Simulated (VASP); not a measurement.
# AlPt: equation of state with PBE

AlPt:

```
CELL_PARAMETERS angstrom
3.09155 0.00000 0.00000
0.00000 3.09155 0.00000
0.00000 0.00000 3.09155
ATOMIC_POSITIONS crystal
Pt 0.50000 0.50000 0.50000
Al 0.00000 0.00000 0.00000
```

Measurements of this composition are mostly on another form, of space group No. 198.

```json
{
  "Program": "VASP 6.6.1",
  "Task": "equation of state",
  "Functional": "PBE",
  "Potentials or basis": "VASP PAW PBE potentials, release 64 (Pt, Al)",
  "Cutoff": "520 eV",
  "k mesh": "9 × 9 × 9",
  "Occupations": "fermi-dirac, width 0.05 eV",
  "Spin": "no spin polarisation",
  "Further INCAR settings": "ALGO = Normal; EDIFF = 1e-07; NBANDS = 14"
}
```

```json
{"Equilibrium volume": "14.74 Å³/atom", "Bulk modulus": "186 GPa", "Pressure derivative of the bulk modulus": "4.8"}
```

Energy against volume, from the lowest point:
| volume (Å³/atom) | energy (meV/atom) |
| --- | --- |
| 13.888 | 32.43 |
| 14.183 | 13.36 |
| 14.478 | 2.87 |
| 14.774 | 0.00 |
| 15.069 | 3.95 |
| 15.365 | 13.94 |
| 15.660 | 29.31 |

All runs of the series together: 48 s on 1 thread of AMD EPYC 9R45 (Zen 5) (shared host).

Spin-orbit coupling is left out, which matters for the levels of Pt.
